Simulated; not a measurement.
# LaGePt (I4_1md): a series of runs

Runs on LaGePt. Level: r2SCAN. Tasks: relaxation of cell and atoms.

All numbers are computed with an electronic-structure code; they aren't measurements. Logs are shortened: lines on timing, memory, paths and dates and some standing lists are left out, and cuts for length are marked.

## (1) The crystal as given

Symmetry: I4_1md, No. 109, tetragonal system. Conventional cell: a = 4.279 Å, b = 4.279 Å, c = 15.083 Å, α = 90.00°, β = 90.00°, γ = 90.00°. Pt (site symmetry 2mm) has 3 Ge at 2.49 to 2.50 Å as nearest neighbours. La (site symmetry 2mm) is surrounded by 6 Ge at 3.26 to 3.33 Å and 6 Pt at 3.28 to 3.29 Å. Ge (site symmetry 2mm) has 3 Pt at 2.49 to 2.50 Å as nearest neighbours.

The cell is a database's computed one.

## (2) Relaxation of cell and atoms, r2SCAN

Contents of input.yaml:

```yaml
crystal:
  lattice:
    - [-2.13972037, 2.13972037, 7.54132906]
    - [2.13972037, -2.13972037, 7.54132906]
    - [2.13972037, 2.13972037, -7.54132906]
  atoms:
    - { symbol: Pt, position: [0.08497258, 0.08497258, 0.0] }
    - { symbol: Pt, position: [0.83497258, 0.33497258, 0.5] }
    - { symbol: La, position: [0.49988497, 0.49988497, 0.0] }
    - { symbol: La, position: [0.24988497, 0.74988497, 0.5] }
    - { symbol: Ge, position: [0.91914145, 0.91914145, 0.0] }
    - { symbol: Ge, position: [0.66914145, 0.16914145, 0.5] }
hamiltonian:
  xc: r2scan
  pseudopotentials: { kind: paw }
kpoints:
  mp_grid: { grid: [9, 9, 9] }
scf:
  occupations: { method: fermi_dirac, width: 0.05 }
output:
  forces: true
  stress: true
  eigenvalues: true
relax:
  f_tol: 0.01
  max_steps: 40
  cell: { stress_tol: 0.05 }
```

Potentials or basis: built-in PAW.

Command:

```bash
$ dft run input.yaml --threads 2 --pin off --max-ram 5632MiB --backend cpu --events-out ev --progress --plain --runs-dir out
```

Standard output:

```text
Warning: RAYON_NUM_THREADS=2 ignored (pool sized by the plan → 2); use --threads N
basis.fft_grid_basis auto: the FFT boxes are laid along the combinations [[1, 0, 1], [0, 1, 1], [0, 0, 1]] of the cell's own vectors, 4.279, 4.279 and 8.126 Å long. The dense box has 32×32×60 points. Along the cell's own vectors, as sized, it would have 60×60×60, 3.52 times as many. Of the 8 symmetry operations that the crystal satisfies within crystal.symmetry.tolerance (time reversal apart; of a slab, those that keep its plane) the dense box along the cell's own vectors carries 8, and the one as laid loses 6 of those. basis.fft_grid_basis: typed keeps the cell's own vectors: state it where this run's energies or levels are differenced outside the engine with another run's, or held beside a run that keeps those vectors.
Engine: dft, aarch64-unknown-linux-gnu
Pseudopotentials: kind: paw
Pseudopotential: Pt, paw, valence charge 18, recommended cutoff 500 eV (meta_gga), Pt.paw
Pseudopotential: La, paw, valence charge 11, recommended cutoff 500 eV (meta_gga), La.paw
Pseudopotential: Ge, paw, valence charge 14, recommended cutoff 500 eV (meta_gga), Ge.paw
Functional definition: r2SCAN
  parameter k0 = 0.174
  parameter k1 = 0.065
  parameter a1 = 4.9479
  exchange = r2scan_x(k0 = k0, k1 = k1, a1 = a1)
  correlation = r2scan_c
Crystal: 6 atoms, lattice volume = 138.109 Å³
Basis set: ecut = 500 eV, 3515 PW (Γ), FFT grids on a1+a3, a2+a3, a3, exchange–correlation on 128×128×240 points (64 copies of the dense FFT grid, shifted against one another)
Bands: 52, of which v1, the nominal top of the filled ones, is band 43 counted from 1 (42 counted from 0)
Symmetry: 8 space group operations
Space group: I41md (ITA 109), of the structure as read, at distance tolerance 5.2e-5 Å
k-points: 75 of 729 (time reversal used)
Non-local potential: Pt, projectors of the file, l = 0: 3, l = 1: 2, l = 2: 2, l = 3: 1
Non-local potential: La, projectors of the file, l = 0: 3, l = 1: 2, l = 2: 2, l = 3: 3
Non-local potential: Ge, projectors of the file, l = 0: 2, l = 1: 2, l = 2: 3, l = 3: 1
PAW form: soft (Blöchl's): semilocal exchange-correlation on the pseudo side does not see the compensation charge
PAW frozen core: Pt, regenerated for the run's functional (the file was generated under x = pbe(κ = 0.804, μ = 0.2195149727645171), c = pbe(β = 0.06672455060314922))
PAW frozen core: La, regenerated for the run's functional (the file was generated under x = pbe(κ = 0.804, μ = 0.2195149727645171), c = pbe(β = 0.06672455060314922))
PAW frozen core: Ge, regenerated for the run's functional (the file was generated under x = pbe(κ = 0.804, μ = 0.2195149727645171), c = pbe(β = 0.06672455060314922))
[... 83 lines left out ...]
  E_aug_tail   = 0.000339  (compensation charges beyond the density's cutoff)
  E_vtau       = 68.327283  (kinetic-family band-sum trace: ∫τ·v_τ [+ j·A + Jᵃ·Aᵃ] dr)
  E_ewald      = -8775.029926
  E_core_change = -2.497496  (= ΣΔE_core)
  E_smearing   = -0.035666  (= −TS)
  E_closure    = 0.000000  (closes the sum)
  Σ components = -46215.985389   (vs F -46215.985389, Δ=0.00e0)
--- Forces (eV/Å), atoms counted from 1 ---
  atom   1  Pt     0.00000000     0.00000000     0.00410846
  atom   2  Pt     0.00000000     0.00000000     0.00410846
  atom   3  La    -0.00000000     0.00000000    -0.00026481
  atom   4  La    -0.00000000     0.00000000    -0.00026481
  atom   5  Ge    -0.00000000     0.00000000    -0.00384976
  atom   6  Ge     0.00000000    -0.00000000    -0.00384976
  max |Σ_I F_I| component: 1.22e-5 eV/Å
--- Stress (GPa, compression-positive) ---
        0.002126       0.000000       0.000000
        0.000000       0.002126      -0.000000
        0.000000       0.000000       0.015365
  P = ⅓ Tr σ = 0.0065 GPa (0.065 kbar)
--- Band table (eV; the first three rows and the last of 75) ---
  k-point 0: bands = ["-86.6617", "-86.6616", "-40.3440", "-40.3423", "-40.3390", "-40.3390", "-40.1905", "-40.1905", "-19.9851", "-19.9571", "-10.7835", "-10.7810", "-10.7712", "-10.7705", "-10.7702", "-10.7679", "-10.7679", "-10.7643", "-10.7643", "-10.7619", "-3.5765", "-3.2020", "-3.2020", "-3.1648", "-3.1559", "-3.1559", "3.3862", "4.8861", "8.3729", "8.7682", "9.4057", "9.4057", "9.8721", "10.0316", "10.3097", "10.3097", "10.3430", "10.5329", "10.8642", "13.4036", "13.4036", "14.1997", "14.1997", "14.2195", "14.3597", "14.7836", "16.0737", "16.0737", "16.0948", "16.1998", "16.2139", "16.3215"]
  k-point 1: bands = ["-86.6617", "-86.6616", "-40.3439", "-40.3423", "-40.3391", "-40.3391", "-40.1905", "-40.1905", "-19.9804", "-19.9547", "-10.7829", "-10.7805", "-10.7717", "-10.7708", "-10.7701", "-10.7684", "-10.7676", "-10.7650", "-10.7650", "-10.7617", "-3.5474", "-3.2491", "-3.2315", "-3.2061", "-3.1879", "-3.1539", "3.6099", "4.8983", "8.4914", "8.8522", "9.2561", "9.4849", "9.9197", "9.9670", "10.2013", "10.3482", "10.4994", "10.5777", "10.8415", "12.7834", "13.1582", "13.7037", "13.8307", "14.3499", "15.0853", "15.1261", "15.9036", "16.0163", "16.1341", "16.1644", "16.2388", "16.3157"]
  k-point 2: bands = ["-86.6617", "-86.6616", "-40.3437", "-40.3424", "-40.3395", "-40.3395", "-40.1908", "-40.1908", "-19.9687", "-19.9490", "-10.7811", "-10.7791", "-10.7722", "-10.7714", "-10.7696", "-10.7696", "-10.7676", "-10.7666", "-10.7666", "-10.7619", "-3.4783", "-3.3484", "-3.2994", "-3.2911", "-3.2585", "-3.1586", "4.0899", "4.9215", "8.5665", "9.0760", "9.0930", "9.8018", "9.8679", "9.8693", "10.3322", "10.3935", "10.5052", "10.5806", "11.0555", "12.1863", "12.3223", "13.0104", "13.7608", "14.2044", "15.1478", "15.5666", "15.8673", "15.9182", "16.0101", "16.1594", "16.2611", "16.3179"]
  k-point 74: bands = ["-86.6617", "-86.6616", "-40.3431", "-40.3431", "-40.3391", "-40.3390", "-40.1906", "-40.1904", "-19.9696", "-19.9691", "-10.7826", "-10.7825", "-10.7711", "-10.7711", "-10.7679", "-10.7675", "-10.7656", "-10.7653", "-10.7651", "-10.7646", "-3.3890", "-3.3747", "-3.2457", "-3.2116", "-3.1739", "-3.1390", "4.1190", "4.1509", "8.5314", "8.7064", "9.2491", "9.3237", "10.0092", "10.0874", "10.3578", "10.4418", "10.4787", "10.5357", "11.9844", "12.0312", "13.0589", "13.2875", "14.0465", "14.2724", "14.8205", "15.0394", "16.0534", "16.0588", "16.2010", "16.2114", "16.2352", "16.2423"]
--- Relaxed structure (4 steps of the walk, 4 accepted, 1 SCFs on fresh bases) ---
  F+E_penalty+E_count = -46215.98538914 eV   max|allowed force component| = 4.110e-3 eV/Å   (the final SCF, on the basis selected at the relaxed cell)
  cell:  # Å, volume = 138.4328 Å³
    - [-2.1466346296015866, 2.1466346296015866, 7.510392090824786]
    - [2.1466346296015866, -2.1466346296015866, 7.510392090824786]
    - [2.1466346296015866, 2.1466346296015866, -7.510392090824786]
  atoms:
    - { symbol: Pt, position: [0.08546829749721825, 0.08546829749721825, -6.331092625778729e-34] }
    - { symbol: Pt, position: [0.8354682974972183, 0.3354682974972183, 0.5] }
    - { symbol: La, position: [0.4994721909450829, 0.4994721909450829, 3.237026126192092e-34] }
    - { symbol: La, position: [0.24947219094508297, 0.749472190945083, 0.5] }
    - { symbol: Ge, position: [0.9190585115576988, 0.9190585115576988, 1.2283237663377838e-33] }
    - { symbol: Ge, position: [0.6690585115576988, 0.16905851155769885, 0.5] }
```

Run time: 5.8 min. Hardware: 2 threads of Arm Neoverse V1, shared host; peak memory 1 GiB.

What came out:

* Free energy: -46215.9854 eV
* Relaxed volume: 23.07 Å³/atom
* Relaxed cell: a = 8.101 Å, b = 8.101 Å, c = 8.101 Å, α = 149.27°, β = 149.27°, γ = 44.02°
* Space group after relaxing (to 0.05 Å): I4_1md (No. 109)
* Energy gained by relaxing: 0.2 meV/atom
* Ionic steps: 5
* Pressure after relaxing: 0.0 GPa
* Largest force after relaxing: 0.004 eV/Å
* Band gap on the k mesh: none (metal or under the smearing width)

Forces in eV/Å, atoms in the order of the input:
```
Pt   0.000  0.000  0.004
Pt   0.000  0.000  0.004
La   0.000  0.000  0.000
La   0.000  0.000  0.000
Ge   0.000  0.000 -0.004
Ge   0.000  0.000 -0.004
```

Step by step:
```
step  energy change (eV)  largest force (eV/Å)  volume (Å³)
   1              0.0000                0.0142       138.11
   2             -0.0007                0.0217       138.70
   3             -0.0011                0.0120       138.48
   4             -0.0011                0.0041       138.43
   5             -0.0013                0.0041       138.43
```

Final structure:
```
Pt La Ge
1.0
    -2.14663    2.14663    7.51039
     2.14663   -2.14663    7.51039
     2.14663    2.14663   -7.51039
Pt La Ge
2 2 2
Direct
  0.08547 0.08547 0.00000
  0.83547 0.33547 0.50000
  0.49947 0.49947 0.00000
  0.24947 0.74947 0.50000
  0.91906 0.91906 0.00000
  0.66906 0.16906 0.50000
```

Caveat: the magnetic or orbital state may not be the lowest; the plane-wave basis is chosen anew once the cell has moved, so the energies of steps on either side of that aren't comparable; the PAW data sets come from PBE, with cores solved anew for the run's functional, which leaves a small shift of forces and pressure. Spin-orbit coupling is left out, which matters for the levels of La, Pt.

## (3) Relaxation of cell and atoms, r2SCAN, target pressure 2 GPa, at which the enthalpy is minimised

input.yaml, as its differences from that of step 2:

```diff
@@ -26,2 +26,2 @@
   max_steps: 40
-  cell: { stress_tol: 0.05 }
+  cell: { stress_tol: 0.05, p_target: 2.0 }
```

Potentials or basis: built-in PAW.

Command:

```bash
$ dft run input.yaml --threads 2 --pin off --max-ram 5632MiB --backend cpu --events-out ev --progress --plain --runs-dir out
```

Run time: 6.1 min. Hardware: 2 threads of Arm Neoverse V1, shared host; peak memory 1 GiB.

The run converged. Its results:

| Property | Result |
| --- | --- |
| Free energy | -46215.9701 eV |
| Relaxed volume | 22.66 Å³/atom |
| Relaxed cell | a = 8.075 Å, b = 8.075 Å, c = 8.075 Å, α = 149.41°, β = 149.41°, γ = 43.81° |
| Space group after relaxing (to 0.05 Å) | I4_1md (No. 109) |
| Energy change on relaxing (the enthalpy is what falls) | +2.3 meV/atom |
| Ionic steps | 5 |
| Pressure after relaxing | 2.0 GPa |
| Largest force after relaxing | 0.008 eV/Å |
| Band gap on the k mesh | none (metal or under the smearing width) |

Forces on the atoms (eV/Å):
```
Pt   0.000  0.000  0.008
Pt   0.000  0.000  0.008
La   0.000  0.000 -0.005
La   0.000  0.000 -0.005
Ge   0.000  0.000 -0.003
Ge   0.000  0.000 -0.003
```

Step by step:
| step | energy change (eV) | largest force (eV/Å) | volume (Å³) |
| --- | --- | --- | --- |
| 1 | 0.0000 | 0.0142 | 138.11 |
| 2 | 0.0489 | 0.0064 | 133.95 |
| 3 | 0.0130 | 0.0092 | 136.00 |
| 4 | 0.0134 | 0.0076 | 135.96 |
| 5 | 0.0140 | 0.0076 | 135.96 |

Final structure:
```cif
data_structure
_symmetry_space_group_name_H-M 'P 1'
_symmetry_Int_Tables_number 1
_cell_length_a 8.0747
_cell_length_b 8.0747
_cell_length_c 8.0747
_cell_angle_alpha 149.409
_cell_angle_beta 149.409
_cell_angle_gamma 43.809
_cell_volume 135.96
loop_
_atom_site_label
_atom_site_type_symbol
_atom_site_fract_x
_atom_site_fract_y
_atom_site_fract_z
_atom_site_occupancy
Pt1 Pt 0.08511 0.08511 0.00000 1
Pt2 Pt 0.83511 0.33511 0.50000 1
La1 La 0.49978 0.49978 0.00000 1
La2 La 0.24978 0.74978 0.50000 1
Ge1 Ge 0.91911 0.91911 0.00000 1
Ge2 Ge 0.66911 0.16911 0.50000 1
```

Levels at points of the mesh, in eV from the Fermi level:
```csv
k point,band 39,band 40,band 41,band 42,band 43,band 44,band 45,band 46,band 47,band 48
"(0.00, 0.00, 0.00)",-3.00,-0.40,-0.40,0.36,0.41,0.41,0.54,0.97,2.33,2.33
```

Caveat: the magnetic or orbital state may not be the lowest; the plane-wave basis is chosen anew once the cell has moved, so the energies of steps on either side of that aren't comparable; the PAW data sets come from PBE, with cores solved anew for the run's functional, which leaves a small shift of forces and pressure. The run has no spin-orbit coupling, so splittings on La, Pt are missing.
